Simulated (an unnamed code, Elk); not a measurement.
**ZnPd: levels with and without spin–orbit coupling**

```yaml
crystal:
  lattice:
    - [2.89914, 0.00000, 0.00000]
    - [0.00000, 2.89914, 0.00000]
    - [0.00000, 0.00000, 3.34600]
  atoms:
    - { symbol: Zn, position: [0.50000, 0.50000, 0.50000] }
    - { symbol: Pd, position: [0.00000, 0.00000, 0.00000] }
```

Atom numbers follow the list: Zn1, Pd2.

The cell is COD entry 1538775, as deposited and not checked against the literature; nothing was relaxed.

Spin polarisation is left out, and whether a magnetic state lies lower isn't shown here.

Levels of theory: DFT, PBE, all-electron APW+lo, Dirac cores, scalar-relativistic bands (Elk 11.2.3 with local patches); DFT, PBE, all-electron APW+lo, Dirac cores, scalar-relativistic bands with second-variational spin-orbit coupling (Elk 11.2.3 with local patches).

Sampling and basis: a Γ-centred 11×11×10 k mesh, Fermi–Dirac smearing of 0.0272 eV, R·Kmax = 8 on the mean sphere radius, lmax = 10, no spin polarisation; the unnamed code's LAPW agrees with Elk's plain run of this crystal in finding no gap (where the two part, Elk's levels and gaps are left out).

Levels between -8 and 5 eV, each run counted from its own valence-band top where it has a gap, else its Fermi level. Scalar levels are listed once for both spins; with the coupling every spinor state is counted. Levels near the edges of the range can cross them.

Task: At Γ (0.000, 0.000, 0.000) the scalar-relativistic levels are -7.70, -7.70, -7.01 (×2), -6.84, -4.16, -3.78, -1.98 (×2), -1.67, 3.77. What are they with spin–orbit coupling?

Result: -7.74 (×2), -7.74 (×2), -7.06 (×2), -6.98 (×2), -6.78 (×2), -4.19 (×2), -3.81 (×2), -2.08 (×2), -1.96 (×2), -1.60 (×2), 3.76 (×2).

Task: At A (0.500, 0.500, 0.500) the scalar-relativistic levels are -7.45, -7.30 (×2), -6.70, -6.56, -5.19, -4.89 (×2), -1.62, -0.91, 2.88. What are they with spin–orbit coupling?

Result: -7.51 (×2), -7.40 (×2), -7.22 (×2), -6.66 (×2), -6.54 (×2), -5.22 (×2), -4.96 (×2), -4.84 (×2), -1.63 (×2), -0.92 (×2), 2.87 (×2).

Task: At M (0.500, 0.500, 0.000) the scalar-relativistic levels are -7.81, -7.60, -7.49 (×2), -6.56, -4.99, -2.83, -2.62 (×2), -0.92, -0.44 (×2), 4.52. What are they with spin–orbit coupling?

Result: -7.84 (×2), -7.71 (×2), -7.47 (×2), -7.44 (×2), -6.54 (×2), -5.00 (×2), -2.96 (×2), -2.58 (×2), -2.57 (×2), -0.92 (×2), -0.50 (×2), -0.39 (×2), 4.52 (×2).

Wall times with 2 atoms in the input: unnamed code, 42 s, on one thread (processor not recorded). The unnamed code was a development build.
